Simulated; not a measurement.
# Barrier of one jump, Ag in AlInSb$_{2}$

These are results of DFT PBEsol, scalar-relativistic, plane waves, PAW, not measurements. (420 eV cutoff, 3×3×3 k-mesh, Gaussian smearing of 0.02 eV, no spin polarisation)

In a supercell of 16 host sites with charge +1, interstitial Ag hops to an equivalent place, moving 1.35 Å between the relaxed ends. Climbing-image nudged elastic band at fixed cell with images 0 (start) to 6 (end), the path measured over all atoms, converged to 0.05 eV/Å; the order of the saddle wasn't checked, and the small cell leaves errors of about a tenth of an eV.

Spin-orbit coupling is left out, which matters for the bands and energies of heavy elements.

Start:

```yaml
crystal:
  lattice:
    - [-4.47755, -4.47755, -6.33070]
    - [4.47755, -4.47755, 6.33070]
    - [-4.47755, 4.47755, 6.33070]
  atoms:
    - { symbol: Al, position: [0.50795, 0.00283, 0.49655] }
    - { symbol: Al, position: [0.45379, 0.47098, 0.01961] }
    - { symbol: Al, position: [0.98102, 0.98003, 0.00051] }
    - { symbol: Al, position: [0.00352, 0.50287, 0.50150] }
    - { symbol: In, position: [0.00251, 0.98873, 0.50720] }
    - { symbol: In, position: [0.98421, 0.50266, 0.99440] }
    - { symbol: In, position: [0.48287, 0.98823, 0.98770] }
    - { symbol: In, position: [0.50978, 0.50263, 0.52021] }
    - { symbol: Sb, position: [0.25783, 0.86673, 0.61033] }
    - { symbol: Sb, position: [0.20871, 0.34551, 0.13845] }
    - { symbol: Sb, position: [0.72513, 0.83504, 0.11186] }
    - { symbol: Sb, position: [0.75329, 0.36700, 0.61525] }
    - { symbol: Sb, position: [0.26044, 0.38680, 0.65595] }
    - { symbol: Sb, position: [0.24783, 0.88325, 0.13274] }
    - { symbol: Sb, position: [0.73301, 0.38655, 0.12837] }
    - { symbol: Sb, position: [0.75217, 0.88325, 0.63694] }
    - { symbol: Ag, position: [0.92226, 0.20659, 0.28696] }
```

Atom 17 jumps to (0.708, 0.012, 2.714) Å.

Q: Give the energy along the band and the structure at its top.

A:
```
image path (Å) E − E(0) (eV) Ag x (Å) Ag y (Å) Ag z (Å) force on Ag (eV/Å)
    0      0.00          0.000    -0.012     0.708     3.617                0.02
    1      0.29          0.008     0.057     0.543     3.464                0.04
    2      0.57          0.025     0.148     0.402     3.311                0.05
    3      0.86          0.034     0.262     0.272     3.164                0.03
    4      1.14          0.025     0.394     0.161     3.018                0.05
    5      1.43          0.008     0.539     0.073     2.867                0.04
    6      1.71          0.000     0.708     0.012     2.714                0.02
```

Barrier 0.03 eV. Image 3:
```yaml
crystal:
  lattice:
    - [-4.47755, -4.47755, -6.33070]
    - [4.47755, -4.47755, 6.33070]
    - [-4.47755, 4.47755, 6.33070]
  atoms:
    - { symbol: Al, position: [0.50170, 0.00046, 0.50132] }
    - { symbol: Al, position: [0.44819, 0.47340, 0.97455] }
    - { symbol: Al, position: [0.98958, 0.98745, 0.99902] }
    - { symbol: Al, position: [0.98969, 0.50137, 0.49161] }
    - { symbol: In, position: [0.98885, 0.98553, 0.49136] }
    - { symbol: In, position: [0.98900, 0.50259, 0.99841] }
    - { symbol: In, position: [0.48384, 0.99136, 0.99238] }
    - { symbol: In, position: [0.51540, 0.50732, 0.50814] }
    - { symbol: Sb, position: [0.24962, 0.86584, 0.61297] }
    - { symbol: Sb, position: [0.23426, 0.35751, 0.12327] }
    - { symbol: Sb, position: [0.72577, 0.83768, 0.10344] }
    - { symbol: Sb, position: [0.75229, 0.36446, 0.61822] }
    - { symbol: Sb, position: [0.23428, 0.37597, 0.61191] }
    - { symbol: Sb, position: [0.24965, 0.88306, 0.13759] }
    - { symbol: Sb, position: [0.72606, 0.38706, 0.12339] }
    - { symbol: Sb, position: [0.75230, 0.88707, 0.63501] }
    - { symbol: Ag, position: [0.94027, 0.21947, 0.22059] }
```

Cost: 1 run of about 43 core-minutes, on Arm Neoverse V2 (shared hosts).